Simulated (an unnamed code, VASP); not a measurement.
# Cross-check of Sn24PO47 (P_O) between VASP and the unnamed code

Wanted: the spread between two codes on one cell, functional and k mesh. The cell is taken from a series of runs on this material, whose earlier steps may have relaxed, scaled, displaced or heated it; both programs get it as it stands.

Main program and level: unnamed code; plane waves, with VASP 6.6.1 beside it; r2SCAN.

## (1) Set-up

The cell holds 72 atoms: 24 Sn, 47 O and 1 P. Its edges and angles: a = 9.516 Å, b = 9.516 Å, c = 9.602 Å, α = 90.0°, β = 90.0°, γ = 90.0°. It derives from SnO2 (SnO2 (P4_2/mnm)). Nearest the centre at fractional (0.403, 0.597, 0.500): P72 at 0.70 Å, Sn24 at 2.17 Å, Sn22 at 2.18 Å, Sn9 at 2.28 Å, O52 at 2.72 Å, O32 at 2.97 Å, O36 at 2.97 Å, O42 at 3.01 Å. The cell carries charge −1.

Coordinates:

```xyz
72
Lattice="9.5155 0.0000 0.0000 0.0000 9.5155 0.0000 0.0000 0.0000 9.6020" Properties=species:S:1:pos:R:3 pbc="T T T"
Sn    2.3818    2.3552    1.5930
Sn    0.0022    9.5094    9.5997
Sn    2.3547    2.3594    4.7985
Sn    9.4672    0.0158    3.1729
Sn    2.3808    2.3537    8.0052
Sn    9.4663    0.0160    6.4242
Sn    2.3821    7.1500    1.5939
Sn    0.0502    4.7356    9.5993
Sn    2.1573    7.2236    4.7993
Sn    9.4909    4.7570    3.1864
Sn    2.3819    7.1505    8.0043
Sn    9.4918    4.7561    6.4108
Sn    7.1433    2.3715    1.5851
Sn    4.7808    9.4901    9.6002
Sn    7.1381    2.3306    4.7988
Sn    4.7395    0.0067    3.1895
Sn    7.1431    2.3726    8.0123
Sn    4.7401    0.0068    6.4085
Sn    7.1787    7.1243    1.5870
Sn    4.7291    4.7896    9.5998
Sn    7.0798    7.0822    4.7976
Sn    4.8094    4.6592    3.1437
Sn    7.1777    7.1248    8.0096
Sn    4.8030    4.6583    6.4538
O     0.9275    3.8036    1.6082
O     3.8843    0.9628    1.5681
O     1.4618    1.4324    9.6007
O     3.2700    3.3194    9.5996
O     0.9301    3.8432    4.7985
O     3.8400    0.9398    4.7991
O     1.4356    1.4328    3.1924
O     3.2915    3.2484    3.1888
O     0.9284    3.8035    7.9888
O     3.8825    0.9611    8.0298
O     1.4353    1.4324    6.4050
O     3.2903    3.2460    6.4094
O     0.8683    8.5735    1.5862
O     3.8434    5.6986    1.5686
O     1.4860    6.2080    9.5997
O     3.2753    8.1018    9.5999
O     0.8138    8.6423    4.7988
O     1.3788    6.2469    3.1479
O     3.1453    8.2475    3.1279
O     0.8694    8.5748    8.0109
O     3.8419    5.6984    8.0304
O     1.3760    6.2491    6.4509
O     3.1497    8.2439    6.4696
O     5.6560    3.7760    1.5432
O     8.5974    0.9427    1.5764
O     6.2565    1.4035    9.5996
O     8.0686    3.3021    9.5999
O     5.6947    3.6928    4.7994
O     8.6006    0.9532    4.7982
O     6.2314    1.4280    3.1627
O     8.0608    3.2906    3.1874
O     5.6555    3.7771    8.0532
O     8.5972    0.9429    8.0211
O     6.2316    1.4277    6.4349
O     8.0620    3.2895    6.4097
O     5.6557    8.5358    1.6131
O     8.6550    5.6872    1.5492
O     6.2421    6.1915    9.5994
O     8.0343    8.0943    9.5991
O     5.7647    8.7054    4.7992
O     8.6437    5.7103    4.7993
O     6.4716    6.0343    3.1089
O     8.0337    8.0834    3.2077
O     5.6566    8.5381    7.9856
O     8.6497    5.6834    8.0466
O     6.4610    6.0416    6.4866
O     8.0340    8.0828    6.3885
P     4.2551    6.2354    4.7985
```

## (2) VASP: single point, r2SCAN

With cell and atoms fixed, the geometry can't cause a difference; cores, projectors, grids and the points listed under the comparison can.

Lines of VASP's logs that name or quote its potential files are left out.

Input file INCAR:

```
SYSTEM = Sn24PO47
PREC = Accurate
ENCUT = 580
EDIFF = 1E-06
NELM = 120
ISMEAR = -1
SIGMA = 0.01
LREAL = Auto
ALGO = Normal
METAGGA = R2SCAN
LASPH = .TRUE.
NELECT = 624
NBANDS = 368
LORBIT = 11
LWAVE = .FALSE.
LCHARG = .FALSE.
ISIF = 2
ISYM = 0
GGA_COMPAT = .FALSE.
EFERMI = MIDGAP
LMIXTAU = .TRUE.
KPAR = 4
```

Input file POSCAR:

```
Sn24PO47
1.0
    9.5155030731      0.0000000000      0.0000000000
    0.0000000000      9.5155030731      0.0000000000
    0.0000000000      0.0000000000      9.6020443945
Sn O P
24 47 1
Direct
    0.2503033302      0.2475129024      0.1659037921
    0.0002261865      0.9993601988      0.9997515933
    0.2474635991      0.2479558246      0.4997390086
    0.9949190675      0.0016566517      0.3304370639
    0.2502032684      0.2473512927      0.8337021066
    0.9948328473      0.0016861227      0.6690495798
    0.2503412509      0.7514099694      0.1659973535
    0.0052778406      0.4976738777      0.9997163386
    0.2267193236      0.7591366450      0.4998247790
    0.9974136483      0.4999243990      0.3318409368
    0.2503145146      0.7514547339      0.8335994583
    0.9975107593      0.4998298133      0.6676452655
    0.7506995178      0.2492256800      0.1650833467
    0.5024274144      0.9973335148      0.9998047599
    0.7501574752      0.2449297015      0.4997706349
    0.4980826188      0.0007053634      0.3321699361
    0.7506772724      0.2493382286      0.8344320493
    0.4981489282      0.0007115770      0.6674082521
    0.7544164691      0.7487010048      0.1652726421
    0.4969926800      0.5033492007      0.9997674480
    0.7440270332      0.7442772019      0.4996428363
    0.5054230437      0.4896456988      0.3274010133
    0.7543164868      0.7487553153      0.8341562873
    0.5047604489      0.4895450841      0.6721236170
    0.0974714669      0.3997239856      0.1674862967
    0.4082045476      0.1011801708      0.1633047521
    0.1536219308      0.1505286212      0.9998569035
    0.3436497420      0.3488384199      0.9997435384
    0.0977444101      0.4038922296      0.4997345354
    0.4035511083      0.0987681076      0.4998033981
    0.1508736808      0.1505751165      0.3324723227
    0.3459143699      0.3413817578      0.3320986473
    0.0975713530      0.3997210577      0.8319939472
    0.4080195142      0.1010038687      0.8362643405
    0.1508350618      0.1505371489      0.6670445914
    0.3457873031      0.3411287329      0.6675025140
    0.0912507324      0.9010061966      0.1651894734
    0.4039096403      0.5988802041      0.1633612206
    0.1561706387      0.6524116151      0.9997565612
    0.3442080129      0.8514308104      0.9997755047
    0.0855194511      0.9082323869      0.4997717924
    0.1449026213      0.6565011237      0.3278354036
    0.3305471555      0.8667391184      0.3257541144
    0.0913646493      0.9011408210      0.8342933132
    0.4037554391      0.5988513308      0.8363174732
    0.1446066336      0.6567257454      0.6718212879
    0.3310105560      0.8663627529      0.6737701541
    0.5943970851      0.3968301406      0.1607170199
    0.9035174611      0.0990729593      0.1641782546
    0.6575055729      0.1475001807      0.9997445736
    0.8479399035      0.3470237640      0.9997733009
    0.5984627634      0.3880857099      0.4998284186
    0.9038506082      0.1001776938      0.4997100530
    0.6548644669      0.1500664054      0.3293775694
    0.8471280158      0.3458097618      0.3319517535
    0.5943411052      0.3969402591      0.8387014291
    0.9034906421      0.0990941337      0.8353516168
    0.6548943802      0.1500418458      0.6701640907
    0.8472438475      0.3457027158      0.6675328410
    0.5943640252      0.8970458386      0.1679924360
    0.9095721494      0.5976751420      0.1613385824
    0.6559902708      0.6506711834      0.9997244262
    0.8443328205      0.8506446335      0.9996885712
    0.6058208110      0.9148659137      0.4998056902
    0.9083818001      0.6001045368      0.4998251587
    0.6801141369      0.6341561499      0.3237725755
    0.8442784397      0.8494930058      0.3340627349
    0.5944567763      0.8972809542      0.8316568354
    0.9090118380      0.5972783318      0.8380117249
    0.6789996685      0.6349177038      0.6755432471
    0.8443052198      0.8494375991      0.6653257202
    0.4471796941      0.6552833623      0.4997400289
```

Input file KPOINTS:

```
Points of the shifted mesh
8
Reciprocal
 0.2500000000  0.2500000000  0.2500000000 1
 0.2500000000  0.2500000000  0.7500000000 1
 0.2500000000  0.7500000000  0.2500000000 1
 0.2500000000  0.7500000000  0.7500000000 1
 0.7500000000  0.2500000000  0.2500000000 1
 0.7500000000  0.2500000000  0.7500000000 1
 0.7500000000  0.7500000000  0.2500000000 1
 0.7500000000  0.7500000000  0.7500000000 1
```

The projector-augmented-wave data sets are Sn_d, O and P (PBE family, release 64).

Run with:

```console
mpirun -np 8 vasp_std
```

Numbers of over 12 decimals in the logs are rounded to 6 here.

The program printed:

```text
[banner, memory and clock lines left out]
running    8 mpi-ranks, on    1 nodes
[...]
|                                                                             |
|           W    W    AA    RRRRR   N    N  II  N    N   GGGG   !!!           |
|           W    W   A  A   R    R  NN   N  II  NN   N  G    G  !!!           |
|           W    W  A    A  R    R  N N  N  II  N N  N  G       !!!           |
|           W WW W  AAAAAA  RRRRR   N  N N  II  N  N N  G  GGG   !            |
|           WW  WW  A    A  R   R   N   NN  II  N   NN  G    G                |
|           W    W  A    A  R    R  N    N  II  N    N   GGGG   !!!           |
|                                                                             |
|     For optimal performance we recommend to set                             |
|       NCORE = 2 up to number-of-cores-per-socket                            |
|     NCORE specifies how many cores store one orbital (NPAR=cpu/NCORE).      |
|     This setting can greatly improve the performance of VASP for DFT.       |
[...]
DAV:   5    -0.122781635491E+04   -0.25200E+02   -0.24796E+02  6960   0.328E+01BRMIX: very serious problems
 the old and the new charge density differ
 old charge density:   623.00000 new  624.00000
BRMIX: very serious problems
 the old and the new charge density differ
 old charge density:   623.00000 new  624.00000
BRMIX: very serious problems
 the old and the new charge density differ
 old charge density:   623.00000 new  624.00000
BRMIX: very serious problems
 the old and the new charge density differ
 old charge density:   623.00000 new  624.00000
    0.546E+01
DAV:   6    -0.108525212447E+04    0.14256E+03   -0.18669E+02  8472   0.681E+01    0.249E+01
DAV:   7    -0.100770493172E+04    0.77547E+02   -0.42280E+01  8384   0.220E+01    0.118E+01
DAV:   8    -0.106474644424E+04   -0.57042E+02   -0.15032E+01  8040   0.157E+01    0.587E+00
DAV:   9    -0.996590191611E+03    0.68156E+02   -0.90649E+00  7560   0.861E+00    0.261E+00
[...]
DAV:  22    -0.100395826748E+04   -0.47394E-05   -0.45633E-06  4896   0.697E-03    0.146E-03
DAV:  23    -0.100395827583E+04   -0.83539E-05   -0.27731E-06  4544   0.466E-03    0.806E-04
DAV:  24    -0.100395827624E+04   -0.41367E-06   -0.17801E-07  3712   0.165E-03
   1 F= -.10039583E+04 E0= -.10039583E+04  d E =0.000000E+00
```

From OUTCAR (step 2):

```text
 POSITION                                       TOTAL-FORCE (eV/Angst)
 -----------------------------------------------------------------------------------
      2.38176      2.35521      1.59302        -0.002576      0.004904      0.006415
      0.00215      9.50942      9.59966        -0.004511      0.015774     -0.001820
      2.35474      2.35942      4.79852         0.004529      0.005208     -0.003939
      9.46716      0.01576      3.17287         0.007691      0.002984      0.006799
      2.38081      2.35367      8.00524        -0.004152     -0.002942     -0.001351
      9.46634      0.01604      6.42424         0.006912     -0.000967     -0.002857
      2.38212      7.15004      1.59391         0.004374     -0.035227      0.007941
      0.05022      4.73562      9.59932         0.012248     -0.014492     -0.005570
      2.15735      7.22357      4.79934         0.133369     -0.083987     -0.010586
      9.49089      4.75703      3.18635         0.016023      0.002946      0.007283
      2.38187      7.15047      8.00426         0.007068     -0.027236     -0.012416
      9.49182      4.75613      6.41076         0.005079      0.003764     -0.005999
      7.14328      2.37151      1.58514        -0.009505      0.013129      0.002675
      4.78085      9.49013      9.60017         0.001420     -0.001032     -0.000040
[...]
-----------------------------------------------------------------------------------
    total drift:                                0.027476     -0.003446     -0.003286

  FREE ENERGIE OF THE ION-ELECTRON SYSTEM (eV)
  ---------------------------------------------------
  free  energy   TOTEN  =     -1003.9582762449 eV

  energy  without entropy=    -1003.9582762449  energy(sigma->0) =    -1003.95827624
```

The run ends at a pressure of 7.44 GPa, with forces up to 0.16 eV/Å.

## (3) the unnamed code: single point, r2SCAN

The unnamed code runs on its PAW soft_1 files.

The same cell, functional, mesh and smearing now go to the unnamed code.

Input file input.yaml:

```yaml
crystal:
  checkpoint: "../qm1.relax.run"
  host: checkpoint
total_charge: -1
basis:
  ecutwfc: 500
  xc_grid: 2
hamiltonian:
  xc: r2scan
  pseudopotentials: { kind: paw, paw: { folder: soft_1 } }
kpoints:
  mp_grid: { grid: [2, 2, 2], shift: [0.5, 0.5, 0.5] }
scf:
  occupations: { method: fermi_dirac, width: 0.01 }
  max_iter: 60
output:
  forces: true
  eigenvalues: true
  charged_corrections:
    epsilon: [4.6, 4.6, 4.91]
    static_epsilon: [13.48, 13.48, 10.42]
    defect_position: [0.402971, 0.597029, 0.5]
  eigenstates: { localisation: true }
  populations: true
  band_densities: [{ bands: [v1, v1] }, { bands: [c1, c1] }]
  write_density: true
  write_potential: true
  volumetric_format: npy
checkpoint:
  read: "../qm1.relax.run"
  write: "../qm1.point.run"
  compress: false
  write_wavefunctions: false
  write_every: 100000
```

Run with:

```console
dft run input.yaml --threads 4 --pin off --max-ram 15073MiB --backend cpu --events-out ev --progress --plain --runs-dir out
```

The program printed:

```text
crystal.checkpoint: the structure is that of <dir>, a `relax` run, at its step 8: its result, under r2scan at a charge of -1 e; 72 atoms read, 0 with a starting moment; crystal.structure_sha256 for this input is
Engine: dft, x86_64-unknown-linux-gnu
Pseudopotentials: kind: paw
Pseudopotential: Sn, paw, valence charge 14, recommended cutoff 500 eV (meta_gga), soft_1/Sn.paw
Pseudopotential: O, paw, valence charge 6, recommended cutoff 500 eV (meta_gga), soft_1/O.paw
Pseudopotential: P, paw, valence charge 5, recommended cutoff 500 eV (meta_gga), soft_1/P.paw
Functional definition: r2SCAN
  parameter k0 = 0.174
  parameter k1 = 0.065
  parameter a1 = 4.9479
  exchange = r2scan_x(k0 = k0, k1 = k1, a1 = a1)
  correlation = r2scan_c
Crystal: 72 atoms, lattice volume = 869.415 Å³
Basis set: ecut = 500 eV, 22119 PW (Γ), exchange–correlation on 144×144×144 points (8 copies of the dense FFT grid, shifted against one another)
Bands: 384, of which v1, the nominal top of the filled ones, is band 312 counted from 1 (311 counted from 0)
Symmetry: 1 space group operations
Space group: P1 (ITA 1), of the structure as read, at distance tolerance 9.5e-5 Å
k-points: 4 of 8 (time reversal used)
Non-local potential: Sn, projectors of the file, l = 0: 2, l = 1: 2, l = 2: 2, l = 3: 1
Non-local potential: O, projectors of the file, l = 0: 2, l = 1: 2, l = 2: 1
Non-local potential: P, projectors of the file, l = 0: 2, l = 1: 2, l = 2: 1
PAW form: soft (Blöchl's): semilocal exchange-correlation on the pseudo side does not see the compensation charge
PAW frozen core: Sn, regenerated for the run's functional (the file was generated under x = pbe(κ = 0.804, μ = 0.219515), c = pbe(β = 0.066725))
PAW frozen core: O, regenerated for the run's functional (the file was generated under x = pbe(κ = 0.804, μ = 0.219515), c = pbe(β = 0.066725))
PAW frozen core: P, regenerated for the run's functional (the file was generated under x = pbe(κ = 0.804, μ = 0.219515), c = pbe(β = 0.066725))
PAW one-centre angular grid: Sn, 590 points (default); XC on 160 Gauss nodes
PAW one-centre angular grid: O, 302 points (default); XC on 160 Gauss nodes
PAW one-centre angular grid: P, 302 points (default); XC on 160 Gauss nodes
Initial density: read from a saved state, or passed on in memory by an earlier SCF of this step, an earlier step, the calling program or the single point that the run made first
Stability of the state it starts from, as read at its close in the unpolarized treatment: not read negative (Ritz values of 1 − χ₀K, real part plus size of imaginary part, from 1.0 to 1.4, by its mixing steps under no symmetry)
Initial wavefunctions: pseudopotential atomic-orbital guess — the wavefunctions supplied were not used: k-point sampling differs
Functional: x = r2scan, c = r2scan; τ floored in thin density (d = 2e-4 eV/Å³)
iter 1 solved again at ethr=2.35e-7 eV; its pass at ethr=3.10e-3 eV (dr2=1.47e-3 eV) is discarded
SCF iter   1: F=—  HF=-172405.936821 eV  |F-HF|=—  |Δ(HF+E_count)|=         —  Δρ=3.83e-4  dr2=8.96e-4  dr2_τ=2.83e-5  ethr=2.35e-7  ⟨swp⟩=8.8  Hψ=12487  notcnv=0
preconditioner: auto → Resta (q_TF=auto, 2.582 Å⁻¹)  ε∞=3.3  [insulator: Δε(μ)=1.570 eV  Ē_g=20.663 eV  σ=0.010 eV  W_gap=1.00  n_scr=250 (ndim 8)  ℏωp=31.5 eV  f_vac=0.024  D(μ)=0.00/eV (n_scr^D=0)  ε∞_Penn≈3.3]
SCF iter   2: F=—  HF=-172405.936629 eV  |F-HF|=—  |Δ(HF+E_count)|=   1.92e-4  Δρ=1.96e-4  dr2=1.58e-4  dr2_τ=1.42e-5  ethr=1.44e-7  ⟨swp⟩=2.0  Hψ=2116  notcnv=0
SCF iter   3: F=—  HF=-172405.936605 eV  |F-HF|=—  |Δ(HF+E_count)|=   2.46e-5  Δρ=7.20e-5  dr2=3.27e-5  dr2_τ=3.56e-6  ethr=2.53e-8  ⟨swp⟩=2.0  Hψ=2145  notcnv=0
SCF iter   4: F=—  HF=-172405.937659 eV  |F-HF|=—  |Δ(HF+E_count)|=   1.05e-3  Δρ=1.22e-5  dr2=1.09e-6  dr2_τ=8.09e-8  ethr=5.24e-9  ⟨swp⟩=3.0  Hψ=2120  notcnv=0
SCF iter   5: F=—  HF=-172405.937660 eV  |F-HF|=—  |Δ(HF+E_count)|=   1.45e-7  Δρ=5.17e-6  dr2=1.79e-7  dr2_τ=1.85e-8  ethr=1.75e-10  ⟨swp⟩=3.0  Hψ=2317  notcnv=0
SCF iter   6: F=-172405.937660 eV  HF=-172405.937660 eV  |F-HF|=1.01e-8  |Δ(HF+E_count)|=   3.13e-8  Δρ=2.34e-6  dr2=3.72e-8  dr2_τ=4.11e-9  ethr=1.60e-11  ⟨swp⟩=14.2  Hψ=11412  notcnv=0
SCF 1 converged in 6 iterations: F = -172405.937660 eV  dr2 = 3.72e-8
  greatest PAW one-centre occupation: 0.995 electrons in one spin orbital (limit 2), on the Sn atom at site 13 (counted from 0), in its partial waves of l = 2
SCF converged after 6 iterations
Free energy (F): -172405.937660 eV
Harris-Foulkes:  -172405.937660 eV  (|F-HF|=1.01e-8)
Internal energy: -172405.937660 eV  (E = F + TS)
E sigma→0 (E₀):  -172405.937660 eV
Fermi energy:    11.345911 eV
--- Per-component energies (eV) ---
  E_band       = -1806.397104
  E_kinetic    = 12192.770308
  E_local      = -38169.448697  (includes V_loc(G=0)·N_el)
  E_nonlocal   = 5963.544221
  E_hartree    = 17494.050100
[...]
k-point 3: bands = [... 308 lower, 8.8813, 9.7011, 9.9021, 10.5677, 12.1339, 13.5270, 13.6832, 13.8329, ... 68 higher]
--- Löwdin populations: 72 sites ---
  site symbol       q [e]
     0     Sn     12.1529
     1     Sn     12.1426
     2      O      6.8701
     3      O      6.8711
     4      O      6.8703
     5      O      6.8738
     6     Sn     12.1544
     7     Sn     12.1406
     8      O      6.8698
     9      O      6.8675
    10      O      6.8683
    11      O      6.8728
    12     Sn     12.1526
    13     Sn     12.1408
    14      O      6.8700
    15      O      6.8712
    16      O      6.8684
    17      O      6.8729
    18     Sn     12.1523
    19     Sn     12.1481
    20      O      6.8720
    21      O      6.8796
    22      O      6.8717
    23      O      6.8717
[...]
64      O      6.8727
    65      O      6.8697
    66     Sn     12.1554
    67     Sn     12.3856
    68      O      6.8699
    69      O      6.8732
    70      O      6.8732
    71      O      6.8697
  spilling = 0.005181 (of n_electrons = 624.000000)
--- Band densities, each state counted as filled ---
  window                                       electrons  max residual (eV)  cut levels
  bands: [v1, v1]                               2.000000             2.8e-9           0
  bands: [c1, c1]                               2.000000             3.5e-4           0
```

The job ended after 2 min (4 threads of Intel Xeon Platinum 8559C (Emerald Rapids), shared host; peak memory 7.3 GiB).

## (4) Side by side

Known differences besides the potentials themselves: VASP keeps PBE cores, the unnamed code makes them for the functional; the cutoff is 500 eV in the unnamed code and 580 eV in VASP (PREC = Accurate, projectors in real space). Total energies have different zeros and are not compared.

Both answers:

```
              quantity  unnamed  VASP  difference
gap on the k mesh (eV)   1.559  1.562      -0.003
```

Forces on 7 of the 72 atoms, those with the largest forces and the largest differences (eV/Å; atoms numbered as in POSCAR):

```
atom         unnamed x, y, z            VASP x, y, z
 Sn9   -0.012, 0.002, -0.009   0.133, -0.084, -0.011
Sn22  -0.015, -0.010, -0.010    -0.059, 0.085, 0.116
Sn24     0.030, 0.004, 0.016   -0.011, 0.101, -0.110
 O45   -0.004, 0.003, -0.009   -0.029, 0.030, -0.035
 O48   0.003, -0.004, -0.001   0.029, -0.036, -0.029
 O66   -0.025, -0.013, 0.004   -0.066, -0.085, 0.027
 O70    0.024, -0.020, 0.021  -0.019, -0.090, -0.002
```

The forces differ by 27 meV/Å r.m.s., where the r.m.s. force is 0.007 eV/Å in the unnamed code and 0.027 eV/Å in VASP: the atoms lie near their places of rest in the unnamed code, so a percentage would say little (all taken over all components). A gap on the mesh is an upper bound, since the band edges may lie between its points. The cell carries a charge of -1 e against a uniform background, so its pressure also hangs on how the neutralising background is counted, and in a defect's cell a gap may be the spacing between its levels.

## (5) What came out

| Item | Value |
| --- | --- |
| r.m.s. force difference (single point, r2SCAN) | 27 meV/Å |

The r.m.s. force difference is 27 meV/Å (single point, r2SCAN), beyond the 12 meV/Å picked in this series as the mark of a large difference. What causes the difference of the single point, r2SCAN pair stays open here. Such differences can come from data sets, numerical settings and the points named under the comparisons, not from the functional's error against experiment.

[Lines on the potential files, build, host, timing and source positions are cut from VASP's logs without a mark.]

[Logs are printed without paths, hosts, clocks, repeated set-up lines and the standing remarks that a program may print on its own settings, such as how far it seeks lower states.]

[Hosts, paths, dates, database ids (printed as entryN), source tags and the programs' standing remarks are cut or masked in the printed files.]

[VASP runs that did not converge can be left out without a line of their own.]
